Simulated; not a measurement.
Starting structure of a cell relaxation (symmetry kept):

Space group I4/mmm (No. 139). a = 4.701 Å, b = 4.701 Å, c = 11.328 Å, α = 90.00°, β = 90.00°, γ = 90.00°
```
atom site symmetry x y z
  Sn    2a     4/mmm  0.0000  0.0000  0.0000
  Bi    2b     4/mmm  0.5000  0.5000  0.0000
  Bi    4d      -4m2  0.5000  0.0000  0.2500
```

The calculation used DFT PBE, scalar-relativistic, plane waves, PAW.

Plane waves to 420 eV, a k mesh through Γ of 12×12×12 on the computed 4-atom cell and Gaussian smearing (0.10 eV); no spin polarisation.

What does it relax to?

The volume drops by 0.01 Å³/atom to 31.29 Å³/atom, and the energy falls by 0.5 meV/atom. Final structure:
Space group I4/mmm (No. 139). a = 4.728 Å, b = 4.728 Å, c = 11.196 Å, α = 90.00°, β = 90.00°, γ = 90.00°
| atom | site | symmetry | x | y | z |
| --- | --- | --- | --- | --- | --- |
| Sn | 2a | 4/mmm | 0.0000 | 0.0000 | 0.0000 |
| Bi | 2b | 4/mmm | 0.5000 | 0.5000 | 0.0000 |
| Bi | 4d | -4m2 | 0.5000 | 0.0000 | 0.2500 |

Spin–orbit coupling is left out, which can shift energies with elements as heavy as these.

Run time: a run of the PBE cell relaxation behind this (4 atoms in its input) needed 3.1 min of wall time on one thread of Arm Neoverse V1, with a peak memory of 0.79 GiB. The host was shared, so the time is rough. The program was a development build.
